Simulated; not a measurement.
An input for SnC2O4

```yaml
crystal:
  lattice:
    - [5.280665, -2.89959, 0.0]
    - [5.280665, 2.89959, 0.0]
    - [-4.899546, 0.0, 6.947114]
  atoms:
    - { symbol: Sn, position: [0.101663, 0.898337, 0.25] }
    - { symbol: Sn, position: [0.898337, 0.101663, 0.75] }
    - { symbol: C, position: [0.096352, 0.506178, 0.468355] }
    - { symbol: C, position: [0.493822, 0.903648, 0.031645] }
    - { symbol: C, position: [0.903648, 0.493822, 0.531645] }
    - { symbol: C, position: [0.506178, 0.096352, 0.968355] }
    - { symbol: O, position: [0.877933, 0.261833, 0.4627] }
    - { symbol: O, position: [0.738167, 0.122067, 0.0373] }
    - { symbol: O, position: [0.122067, 0.738167, 0.5373] }
    - { symbol: O, position: [0.261833, 0.877933, 0.9627] }
    - { symbol: O, position: [0.2152, 0.288838, 0.354133] }
    - { symbol: O, position: [0.711162, 0.7848, 0.145867] }
    - { symbol: O, position: [0.7848, 0.711162, 0.645867] }
    - { symbol: O, position: [0.288838, 0.2152, 0.854133] }
kpoints:
  mp_grid: { grid: [6, 6, 5] }
scf:
  occupations: { method: fermi_dirac, width: 0.05 }
  mixing_beta: 400
  max_iter: 100
hamiltonian:
  xc: pbe
  pseudopotentials: { kind: paw }
output:
  forces: true
  stress: true
  populations: true
  efg:
    quadrupole_moments_barn: { Sn: -0.132, O: -0.02558 }
    contact_densities: true
```

The quadrupole moment typed for Sn is that of the 23.9 keV Mössbauer state of ¹¹⁹Sn; the ground state has I = 1/2 and no quadrupole moment.

```sh
dft run input.yaml --threads 1 --pin off --max-ram 2560MiB --backend cpu --events-out ev --progress --plain --runs-dir out
```

Question: What happens when this input is run?

Answer: The program refused the input. The input holds a keyword of another program. The program says:

```
Error: YAML parse error: error: line 25 column 3: unknown field `mixing_beta`, expected one of max_iter, algorithm, n_extra_bands, self_checks, convergence, lower_state_search, omitted_lower_state_checks, lower_solution_reach, mixing, occupations, eigensolver, initial_density, exx
  --> <input>:25:3
   |
23 | scf:
24 |   occupations: { method: fermi_dirac, width: 0.05 }
25 |   mixing_beta: 400
   |   ^ unknown field `mixing_beta`, expected one of max_iter, algorithm, n_extra_bands, self_checks, convergence, lower_state_search, omitted_lower_state_checks, lower_solution_reach, mixing, occupations, eigensolver, initial_density, exx
26 |   max_iter: 100
27 | hamiltonian:
   |
```

Against a sound input the change was `scf.mixing_beta`: not typed → 400; `scf.max_iter`: not typed → 100.

With the sound settings the run converges and gives V_zz (10²¹ V/m²) Sn -18.76 (η 0.56), C 3.20 (η 0.41), O7 9.53 (η 0.97), O11 -11.26 (η 0.50); a site carries the number of its first atom in the input. The largest force is 0.3 eV/Å, so the atoms aren't at the calculated equilibrium and relaxing them would move these values. Without spin–orbit coupling (the program notes it for Sn) the gradients can shift by some per cent, and by up to a factor of two, as the program warns.
